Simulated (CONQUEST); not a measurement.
GaN: single point with PBE

**The experiment to reproduce.**

From a printed reference work, textbook, for a bulk crystal of GaN at 0 K: band gap 3.299 eV (direct).

GaN:

```xyz
4
Lattice="3.1869 0.0000 0.0000 0.0000 3.1869 0.0000 0.0000 0.0000 4.5070" Properties=species:S:1:pos:R:3 pbc="T T T"
Ga    0.0000    0.0000    0.0000
Ga    1.5935    1.5935    2.2535
N     0.0000    1.5935    3.3803
N     1.5935    0.0000    1.1268
```

The cell is a database's computed one.

| Quantity | Value |
| --- | --- |
| Program | CONQUEST 1.3 |
| Task | single point |
| Functional | PBE |
| Potentials or basis | PseudoDojo NC PBE, SZP, grid cutoff 150 Ha |
| k mesh | 8 × 8 × 6 |
| Occupations | fermi-dirac, width 0.05 eV |
| Spin | no spin polarisation |
| Solver | diagonalisation |
| SCF tolerance | 1e-06 |

```yaml
Pressure: 9.9 GPa
Band_gap_on_the_k_mesh: 2.20 eV
Mulliken_charges: Ga +0.77; N -0.77 e
```

Run time: 110 s on 1 thread of Intel(R) Xeon(R) Platinum 8375C CPU @ 2.90GHz (Ice Lake), on a shared host, peak memory 0.66 GiB.

Measured gap of GaN: 3.299 eV (direct; 0 K; a printed reference work, textbook). This calculation gives 2.20 eV (-1.09 eV). Spin-orbit coupling on Ga is left out. The value is that of PBE in an atomic basis (PseudoDojo NC PBE, SZP, grid cutoff 150 Ha), whose error adds to the functional's, on a finite k mesh, which can miss the band edges, without temperature or zero-point motion. Semilocal functionals fall short of measured gaps as a rule. The cell is a database's relaxed one, not the measured one, which moves gaps too.

Caveat: the atomic basis is small; Mulliken charges move with the basis; the basis of atomic orbitals isn't converged, which shifts pressures, moduli and gaps; the run breaks the cell's symmetry a little.
